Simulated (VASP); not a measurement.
# Be2C (Be2C (Fm-3m)) (Fm-3m) in VASP: notebook

The runs below take Be2C (Be2C (Fm-3m)) through single point, relaxation of cell and atoms, with LDA.

Everything below comes from runs of VASP 6.6.1. Logs are shortened: lines on timing, memory, paths and dates and some standing lists are left out, and cuts for length are marked.

**1. The cell of the first run**

Symmetry: Fm-3m, No. 225, cubic system. The conventional cell has a = 4.268 Å, b = 4.268 Å, c = 4.268 Å, α = 90.00°, β = 90.00°, γ = 90.00°. Be (site symmetry -43m) has 4 C at 1.85 Å and 6 Be at 2.13 Å within 2.5 Å. C (site symmetry m-3m) has 8 Be at 1.85 Å within 2.5 Å.

**2. Single point, LDA**

The input, INCAR:

```
  ALGO = Normal
  EDIFF = 1E-6
  ENCUT = 600
  GGA = CA
  GGA_COMPAT = F
  ISIF = 2
  ISMEAR = 0
  LASPH = T
  LCHARG = F
  LREAL = F
  LWAVE = F
  NBANDS = 11
  NELM = 120
  PREC = Accurate
  SIGMA = 0.01
```

The input, KPOINTS:

```
k-points
0
Gamma
  11 11 11
```

The input, POSCAR:

```
Be2C
1.0
    0.0000000000      2.1341573863      2.1341573863
    2.1341573863      0.0000000000      2.1341573863
    2.1341573863      2.1341573863      0.0000000000
Be C
2 1
Direct
    0.7500000000      0.7500000000      0.7500000000
    0.2500000000      0.2500000000      0.2500000000
    0.0000000000      0.0000000000      0.0000000000
```

Potentials or basis: VASP PAW LDA potentials, release 64 (Be, C).

On the command line:

```bash
cat potpaw_LDA.64/Be/POTCAR potpaw_LDA.64/C/POTCAR > POTCAR
mpirun -np 1 vasp_std > vasp.out
```

OUTCAR:

```text
EDIFF = 1E-6
   ENCUT = 600
   GGA = CA
   ISIF = 2
   ISMEAR = 0
   LASPH = T
   LREAL = F
   NELM = 120
   PREC = Accurate

 ion  position               nearest neighbor table
   1  0.750  0.750  0.750-   3 1.85   3 1.85   3 1.85   3 1.85   2 2.13   2 2.13   2 2.13   2 2.13
                             2 2.13   2 2.13
   2  0.250  0.250  0.250-   3 1.85   3 1.85   3 1.85   3 1.85   1 2.13   1 2.13   1 2.13   1 2.13
                             1 2.13   1 2.13
   3  0.000  0.000  0.000-   1 1.85   1 1.85   1 1.85   1 1.85   2 1.85   2 1.85   2 1.85   2 1.85

  LATTYP: Found a face centered cubic cell.
 ALAT       =     4.2683147726

  Lattice vectors:

 A1 = (   0.0000000000,   2.1341573863,   2.1341573863)
 A2 = (   2.1341573863,   0.0000000000,   2.1341573863)
 A3 = (   2.1341573863,   2.1341573863,   0.0000000000)

Analysis of symmetry for initial positions (statically):
=====================================================================
 Subroutine PRICEL returns:
 Original cell was already a primitive cell.

 Routine SETGRP: Setting up the symmetry group for a
 face centered cubic supercell.

 Subroutine GETGRP returns: Found 48 space group operations
 (whereof 48 operations were pure point group operations)
 out of a pool of 48 trial point group operations.

The static configuration has the point symmetry O_h .

Analysis of symmetry for dynamics (positions and initial velocities):
=====================================================================
 Subroutine PRICEL returns:
 Original cell was already a primitive cell.

 Routine SETGRP: Setting up the symmetry group for a
 face centered cubic supercell.

 Subroutine GETGRP returns: Found 48 space group operations
 (whereof 48 operations were pure point group operations)
 out of a pool of 48 trial point group operations.

The dynamic configuration has the point symmetry O_h .

 Subroutine INISYM returns: Found 48 space group operations
 (whereof 48 operations are pure point group operations),
 and found     1 'primitive' translations

----------------------------------------------------------------------------------------

                                     Primitive cell

  volume of cell :      19.4406

  direct lattice vectors                    reciprocal lattice vectors
     0.000000000  2.134157386  2.134157386    -0.234284502  0.234284502  0.234284502
     2.134157386  0.000000000  2.134157386     0.234284502 -0.234284502  0.234284502
     2.134157386  2.134157386  0.000000000     0.234284502  0.234284502 -0.234284502

  length of vectors
     3.018154320  3.018154320  3.018154320     0.405792661  0.405792661  0.405792661

  position of ions in fractional coordinates (direct lattice)
     0.750000000  0.750000000  0.750000000
     0.250000000  0.250000000  0.250000000
     0.000000000  0.000000000  0.000000000

  ion indices of the primitive-cell ions
   primitive index   ion index
                 1           1
                 2           2
                 3           3

----------------------------------------------------------------------------------------

 KPOINTS: k-points

Automatic generation of k-mesh.
 Grid dimensions read from file:
 generate k-points for:   11   11   11

 Generating k-lattice:

  Cartesian coordinates                     Fractional coordinates (reciprocal lattice)
    -0.021298591  0.021298591  0.021298591     0.090909091  0.000000000  0.000000000
     0.021298591 -0.021298591  0.021298591     0.000000000  0.090909091  0.000000000
     0.021298591  0.021298591 -0.021298591     0.000000000  0.000000000  0.090909091

  Length of vectors
     0.036890242  0.036890242  0.036890242

  Shift w.r.t. Gamma in fractional coordinates (k-lattice)
     0.000000000  0.000000000  0.000000000

 Subroutine IBZKPT returns following result:
 ===========================================

 Found     56 irreducible k-points:

 Following reciprocal coordinates:
            Coordinates               Weight
  0.000000  0.000000  0.000000      1.000000
  0.090909  0.000000  0.000000      8.000000
  0.181818  0.000000  0.000000      8.000000
  0.272727  0.000000  0.000000      8.000000
  0.363636  0.000000  0.000000      8.000000
  0.454545  0.000000  0.000000      8.000000
[... 16 lines left out ...]
 -0.272727  0.181818  0.000000     24.000000
 -0.181818  0.181818  0.000000     12.000000
 [... further k-points ...]
   k-points           NKPTS =     56   k-points in BZ     NKDIM =     56   number of bands    NBANDS=     11
   number of dos      NEDOS =    301   number of ions     NIONS =      3
   total plane-waves  NPLWV =  13824
   dimension x,y,z NGX =    24 NGY =   24 NGZ =   24
   dimension x,y,z NGXF=    48 NGYF=   48 NGZF=   48
   ions per type =               2   1
   NGX,Y,Z   is equivalent  to a cutoff of  13.22, 13.22, 13.22 a.u.
   NGXF,Y,Z  is equivalent  to a cutoff of  26.44, 26.44, 26.44 a.u.
 SYSTEM =  unknown system
   PREC   = accura    normal or accurate (medium, high low for compatibility)
   ISTART =      0    job   : 0-new  1-cont  2-samecut
   ICHARG =      2    charge: 1-file 2-atom 10-const
   ISPIN  =      1    spin polarized calculation?
   LNONCOLLINEAR =      F non collinear calculations
   LSORBIT =      F    spin-orbit coupling
   LASPH  =      T    aspherical Exc in radial PAW
   ENCUT  =  600.0 eV  44.10 Ry    6.64 a.u.   6.03  6.03  6.03*2*pi/ulx,y,z
   NELM   =    120;   NELMIN=  2; NELMDL= -5     # of ELM steps
   EDIFF  = 0.1E-05   stopping-criterion for ELM
   LREAL  =      F    real-space projection
   EDIFFG = 0.1E-04   stopping-criterion for IOM
   NSW    =      0    number of steps for IOM
   IBRION =     -1    ionic relax: 0-MD 1-quasi-New 2-CG
   NFREE  =      0    steps in history (QN), initial steepest desc. (CG)
   ISIF   =      2    stress and relaxation
   ISYM   =      2    0-nonsym 1-usesym 2-fastsym
   POTIM  = 0.5000    time-step for ionic-motion
   TEBEG  =    0.0;   TEEND  =   0.0 temperature during run
   PSTRESS=    0.0 pullay stress
   NELECT =       8.0000    total number of electrons
   NUPDOWN=      -1.0000    fix difference up-down
   EMIN   =  10.00;   EMAX   =-10.00  energy-range for DOS
   EFERMI =   0.00;   METHOD = LEGACY
   ISMEAR =     0;   SIGMA  =   0.01  broadening in eV -4-tet -1-fermi 0-gaus
   EFERMI_NEDOS =   21; number of points for ismear=-14 and -15
   IALGO  =     38    algorithm
   IMIX   =      4    mixing-type and parameters
     AMIX     =   0.40;   BMIX     =  1.00
     AMIX_MAG =   1.60;   BMIX_MAG =  1.00
  volume/ion in A,a.u.               =       6.48        43.73
  Fermi-wavevector in a.u.,A,eV,Ry     =   1.217685  2.301091 20.174139  1.482757
  Thomas-Fermi vector in A             =   2.352997
   LORBIT       =      0    0 simple, 1 ext, 2 COOP (PROOUT), +10 PAW based schemes
   GGA     = CA    functional components
   LHFCALC =     F    Hartree Fock is set to
   AEXX    =    0.0000 exact exchange contribution
   IVDW    =     0    specifies the selected vdW correction
   LEPSILON=     F    determine dielectric tensor
   LRPA    =     F    only Hartree local field effects (RPA)
 non-spin polarized calculation
 Gauss-broadening in eV      SIGMA  =   0.01
  energy-cutoff  :      600.00
  volume of cell :       19.44
 maximum number of plane-waves:       660
   NGX = 13   NGY = 13   NGZ = 13

 number of electron       7.9999999 magnetization

 Free energy of the ion-electron system (eV)
  ---------------------------------------------------
  ext. energy  EPLUGINS =         0.00000000
  ---------------------------------------------------
  free energy    TOTEN  =       -19.43246311 eV

  energy without entropy =      -19.43246311  energy(sigma->0) =      -19.43246311

 E-fermi :   8.0520     XC(G=0): -11.6913

 val. band max:        7.9444392642   @ k =   0.0000   0.0000   0.0000
 cond. band min:       9.2393574170   @ k =   0.4545   0.4545   0.0000
 fundamental gap:      1.2949181528
 Fermi energy:         8.0519506877

 k-point     1 :       0.0000    0.0000    0.0000
  band No.  band energies     occupation
      1      -7.2301      2.00000
      2       7.9444      2.00000
      3       7.9444      2.00000
      4       7.9444      2.00000
      5      12.0461      0.00000
      6      12.0461      0.00000
      7      12.0461      0.00000
      8      15.2909      0.00000
      9      21.2976      0.00000
     10      21.2976      0.00000
     11      21.2976      0.00000

 k-point     2 :       0.0909    0.0000    0.0000
  band No.  band energies     occupation
      1      -7.0963      2.00000
      2       6.7828      2.00000
      3       7.6715      2.00000
      4       7.6715      2.00000
      5      12.4393      0.00000
      6      12.4393      0.00000
      7      12.8495      0.00000
      8      15.5378      0.00000
      9      20.3756      0.00000
     10      20.3756      0.00000
     11      21.6751      0.00000

 k-point     3 :       0.1818    0.0000    0.0000
  band No.  band energies     occupation
      1      -6.6982      2.00000
      2       4.6531      2.00000
      3       7.1207      2.00000
      4       7.1207      2.00000
      5      13.1655      0.00000
      6      13.1655      0.00000
      7      13.9186      0.00000
      8      16.2112      0.00000
      9      19.3960      0.00000
     10      19.3960      0.00000
     11      22.7273      0.00000
[... 267 lines left out ...]
 k-point    23 :      -0.2727    0.1818    0.0000
  band No.  band energies     occupation
      1      -5.0810      2.00000
      2       1.3940      2.00000
      3       3.8317      2.00000
      4       6.1615      2.00000
      5      13.5364      0.00000
      6      14.7975      0.00000
      7      16.3758      0.00000
      8      17.6732      0.00000
      9      17.7384      0.00000
     10      23.5246      0.00000
     11      25.1659      0.00000

 k-point    24 :      -0.1818    0.1818    0.0000
  band No.  band energies     occupation
      1      -5.8408      2.00000
      2       2.9403      2.00000
      3       4.3488      2.00000
      4       6.8805      2.00000
      5      14.0099      0.00000
      6      14.1035      0.00000
      7      15.9423      0.00000
      8      16.2264      0.00000
      9      17.0795      0.00000
     10      23.2716      0.00000
     11      24.3471      0.00000

 [... further k-points ...]
[... 5 lines left out ...]
  --------------------------------------------------------------------------------------
  -------------------------------------------------------------------------------------
  Total        0.0588879      0.0588879      0.0588879      0.0000000     -0.0000000      0.0000000
  in kB        4.8531938      4.8531938      4.8531938      0.0000000     -0.0000000      0.0000000
  external PRESSURE =       4.8531938 kB  Pullay stress =       0.0000000 kB

 VOLUME and BASIS-vectors are now :
 -----------------------------------------------------------------------------
  energy-cutoff  :      600.00
  volume of cell :       19.44
      direct lattice vectors                 reciprocal lattice vectors
     0.000000000  2.134157386  2.134157386    -0.234284502  0.234284502  0.234284502
     2.134157386  0.000000000  2.134157386     0.234284502 -0.234284502  0.234284502
     2.134157386  2.134157386  0.000000000     0.234284502  0.234284502 -0.234284502

 POSITION                                       TOTAL-FORCE (eV/Angst)
 -----------------------------------------------------------------------------------
      3.20124      3.20124      3.20124         0.000000      0.000000      0.000000
      1.06708      1.06708      1.06708         0.000000     -0.000000     -0.000000
      0.00000      0.00000      0.00000        -0.000000     -0.000000     -0.000000
 -----------------------------------------------------------------------------------
    total drift:                               -0.000000      0.000000      0.000000

  FREE ENERGIE OF THE ION-ELECTRON SYSTEM (eV)
  ---------------------------------------------------
  free  energy   TOTEN  =       -19.4324631124 eV

  energy  without entropy=      -19.4324631124  energy(sigma->0) =      -19.43246311
```

It took 10 s on 1 thread of AMD EPYC 9R45 (Zen 5), shared host; peak memory 0.09 GiB.

Results:

| Quantity | Value |
| --- | --- |
| Free energy | -19.4325 eV |
| Pressure | 0.5 GPa |
| Band gap on the k mesh | 1.29 eV, indirect (least direct gap 4.10 eV) |

Levels at points of the mesh, in eV from the valence-band top:
| k point | band 1 | band 2 | band 3 | band 4 | band 5 | band 6 | band 7 | band 8 | band 9 |
| --- | --- | --- | --- | --- | --- | --- | --- | --- | --- |
| (0.00, 0.00, 0.00) | -15.17 | 0.00 | 0.00 | 0.00 | 4.10 | 4.10 | 4.10 | 7.35 | 13.35 |

**3. Relaxation of cell and atoms, LDA**

This run uses another cell than the first one, of 6.74 Å³/atom, 1.040 times its volume.

The input, INCAR:

```
SYSTEM = Be2C
PREC = Accurate ; ENCUT = 600
EDIFF = 1E-7 ; ISMEAR = 0
SIGMA = 0.01 ; LREAL = .False.
LASPH = .True. ; NELM = 120
ALGO = Normal ; ISIF = 3
LWAVE = .False. ; LCHARG = .False.
GGA = CA ; IBRION = 2
NSW = 80 ; EDIFFG = -0.005
GGA_COMPAT = .False. ; NELMIN = 4
```

The input, KPOINTS:

```
regular mesh
0
Gamma
  11 11 11
  0 0 0
```

The input, POSCAR:

```
Be2C
1.0
    0.0000000000      2.1622560000      2.1622560000
    2.1622560000      0.0000000000      2.1622560000
    2.1622560000      2.1622560000      0.0000000000
Be C
2 1
Direct
    0.7500000000      0.7500000000      0.7500000000
    0.2500000000      0.2500000000      0.2500000000
    0.0000000000      0.0000000000      0.0000000000
```

Potentials or basis: VASP PAW LDA potentials, release 64 (Be, C).

On the command line:

```bash
cat potpaw_LDA.64/Be/POTCAR potpaw_LDA.64/C/POTCAR > POTCAR
mpirun -np 1 vasp_std > vasp.out
```

Run time: 15 s. Hardware: 1 thread of AMD EPYC 9R45 (Zen 5), shared host; peak memory 0.09 GiB.

The run converged. Its results:

```yaml
Free_energy: -19.4335 eV
Relaxed_volume: 6.49 Å³/atom
Relaxed_cell: a = 3.020 Å, b = 3.020 Å, c = 3.020 Å, α = 60.00°, β = 60.00°, γ = 60.00°
Space_group_after_relaxing_to_0.05_Å: Fm-3m (No. 225)
Energy_gained_by_relaxing: 5.9 meV/atom
Ionic_steps: 3
Pressure_after_relaxing: 0.0 GPa
Band_gap_on_the_k_mesh: 1.29 eV, indirect (least direct gap 4.10 eV)
```

Step by step:
| step | energy change (eV) | largest force (eV/Å) | pressure (GPa) | volume (Å³) |
| --- | --- | --- | --- | --- |
| 1 | 0.0000 | 0.0000 | -7.50 | 20.22 |
| 2 | -0.0167 | 0.0000 | 1.96 | 19.31 |
| 3 | -0.0177 | 0.0000 | 0.00 | 19.48 |

Final structure:
```xyz
3
Lattice="0.0000 2.1356 2.1356 2.1356 0.0000 2.1356 2.1356 2.1356 0.0000" Properties=species:S:1:pos:R:3 pbc="T T T"
Be    3.2035    3.2035    3.2035
Be    1.0678    1.0678    1.0678
C     0.0000    0.0000    0.0000
```

Levels at points of the mesh, in eV from the valence-band top:
```
           k point  band 2  band 3  band 4  band 5  band 6  band 7
(0.00, 0.00, 0.00)    0.00    0.00    0.00    4.10    4.10    4.10
```
